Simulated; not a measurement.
## Two states of VPbO$_{3}$

```
CELL_PARAMETERS angstrom
3.76761 0.00000 4.60626
0.00000 3.76761 0.00000
3.76761 0.00000 -4.60626
ATOMIC_POSITIONS crystal
Pb 0.00000 0.00000 0.00000
Pb 0.50000 0.00000 0.50000
V 0.03385 0.50000 0.46615
V 0.53385 0.50000 0.96615
O 0.35435 0.50000 0.14565
O 0.85435 0.50000 0.64565
O 0.09595 0.00000 0.40405
O 0.59595 0.00000 0.90405
O 0.34595 0.50000 0.65405
O 0.84595 0.50000 0.15405
```

The numbers come from plane-wave PAW DFT: PBE, with U_eff = 4.17 eV on V d (all-electron-ortho-atomic projectors), 420 eV, 3×5×3 (shifted by 0, 0.5, 0 steps) k points, fermi-dirac occupations (width 0.0207 eV). Nothing was relaxed.

State A: V3 up, V4 up (collinear spin). State B: V3 up, V4 down (collinear spin).

Q: Which state is lower, and how do they differ?

A: State B is lower by 1.7 meV an atom at zero smearing.

```tsv
state	free energy (meV/atom)	largest moment in a small sphere (μB)	net moment (μB/cell)	gap on mesh (eV)	pressure (GPa)	largest force (eV/Å)
A	1.7	0.73	2.00	1.74	10.3	0.89
B	0.0	0.72	0.00	2.00	10.2	0.89
```

Origin: a database entry at a rescaled volume. Caveats: no spin-orbit coupling, which can shift this gap by tenths of an eV; atoms or cell far from equilibrium; an odd or shifted mesh can miss the band edges, so this level's true gap may be smaller.

Of two timed runs behind this (inputs of 10 atoms), the shorter needed 52 s of wall time and the longer 65 s, on 2 threads (processor not recorded). The program was a development build.
